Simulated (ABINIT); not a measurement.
Runs of ABINIT 10.8.3 (patched build) on MoPt. The structure is hexagonal, space group P-6m2 (No. 187). The conventional cell has a = 2.821 Å, b = 2.821 Å, c = 4.527 Å, α = 90.00°, β = 90.00°, γ = 120.00°. Pt (site symmetry -6m2) has 6 Mo at 2.79 Å and 6 Pt at 2.82 Å as nearest neighbours. Mo (site symmetry -6m2) is surrounded by 6 Pt at 2.79 Å and 6 Mo at 2.82 Å. The cell comes from a database or a generator and needn't be the stable form of this composition.

```tsv
level	gap on the mesh (eV)	pressure (GPa)	relaxed volume (Å³/atom)
PBEsol	none	0.0	15.03
BLYP	none	0.0	(b)
AM05	none	0.0	14.93
RPBE	none	0.0	15.73
LDA	none	0.0	(a)
PBE	none	0.0	15.51
revPBE	none	0.0	15.67
WC	none	0.0	15.14
```

Alike in all rows: task relaxation of cell and atoms; potentials or basis JTH PAW PBE v2.0; no spin polarisation; cell relaxed; k mesh 11 × 11 × 6; cutoff (eV) 517; smearing fermi-dirac 0.05 eV.

**Question.** Fill in the values left out.

**Answer.** (a) 14.79; (b) 16.29.

Caveats: the PAW data sets were made with another functional, which shifts forces and pressure a little (some runs).

A k mesh can miss the band edges, and the runs leave out spin-orbit coupling on Mo, Pt.

A gap of «none» marks a metal or a gap under the smearing width.

Run times: 8 timed runs behind this (inputs of 2 atoms) needed 2.9 to 3.8 min of wall time each (median 3 min), on one thread of Arm Neoverse V1 or Arm Neoverse V2. Among them: LDA cell relaxation, 2.9 min; RPBE cell relaxation, 3 min; AM05 cell relaxation, 3.1 min; WC cell relaxation, 3.8 min. Each time covers all that its run computed. The hosts were shared with other jobs, which can slow a run.
